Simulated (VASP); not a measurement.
Fe: equation of state with PBE

Fe:

```xyz
1
Lattice="-1.4430 1.4430 1.4430 1.4430 -1.4430 1.4430 1.4430 1.4430 -1.4430" Properties=species:S:1:pos:R:3 pbc="T T T"
Fe    0.0000    0.0000    0.0000
```

```yaml
Program: VASP 6.6.1
Task: equation of state
Functional: PBE
Potentials_or_basis: VASP PAW PBE potentials, release 64 (Fe)
Cutoff: 520 eV
k_mesh: 13 × 13 × 13
Occupations: fermi-dirac, width 0.05 eV
Spin: collinear spin, ferromagnetic start
Starting_moments: "[3.0] μB"
Further_INCAR_settings: ALGO = Normal; EDIFF = 1e-07; NBANDS = 14
```

```
Equilibrium volume : 11.30 Å³/atom (rough: see the caveat)
Bulk modulus       : 203 GPa (rough)
```

Energy against volume, from the lowest point:
| volume (Å³/atom) | energy (meV/atom) |
| --- | --- |
| 11.298 | 0.00 |
| 11.538 | 2.97 |
| 11.778 | 11.11 |
| 12.019 | 23.15 |
| 12.259 | 38.24 |
| 12.499 | 55.77 |
| 12.740 | 74.45 |

All runs of the series together: 6.1 min on 1 thread of AMD EPYC 7R43 64-Core Processor (Zen 3) (shared host).

Caveat: the fit is doubtful: noisy points or a state that changes with volume; the minimum lies near or beyond the end of the volumes run.
